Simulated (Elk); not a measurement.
GaSb: equation of state with LDA

The system is GaSb.

```
Sb Ga
1.0
     0.00000    3.05900    3.05900
     3.05900    0.00000    3.05900
     3.05900    3.05900    0.00000
Sb Ga
1 1
Direct
  0.75000 0.75000 0.75000
  0.00000 0.00000 0.00000
```

```yaml
Program: Elk 11.2.3 (patched build)
Task: equation of state
Functional: LDA
Potentials_or_basis: APW+lo converged
rgkmax: 10
k_mesh: 8 × 8 × 8
Occupations: fermi-dirac, width 0.05 eV
Spin: no spin polarisation
Muffin-tin_radii: Ga 2.25, Sb 2.44 bohr
gmaxvr: 20
lmaxapw: 10
lmaxo: 8
nrmtscf: 1.5
nxlo: 2
lorbcnd: yes
nempty: 8
epspot: 1e-06
epsengy: 1e-05
maxscl: 120
tforce: yes
```

```
Equilibrium volume                      : 27.68 Å³/atom
Bulk modulus                            : 54 GPa
Pressure derivative of the bulk modulus : 4.2
```

Energy against volume, from the lowest point:
```
volume (Å³/atom)  energy (meV/atom)
          26.907               3.60
          27.480               0.00
          28.052               0.53
          28.625               4.80
          29.197              12.47
          29.770              23.14
          30.342              36.51
```

All runs of the series together: 11 min on 4 threads of Arm Neoverse V1, on a shared host.

The run has no spin-orbit coupling, so splittings on Sb are missing. Zero-point motion and thermal expansion aren't in these numbers.
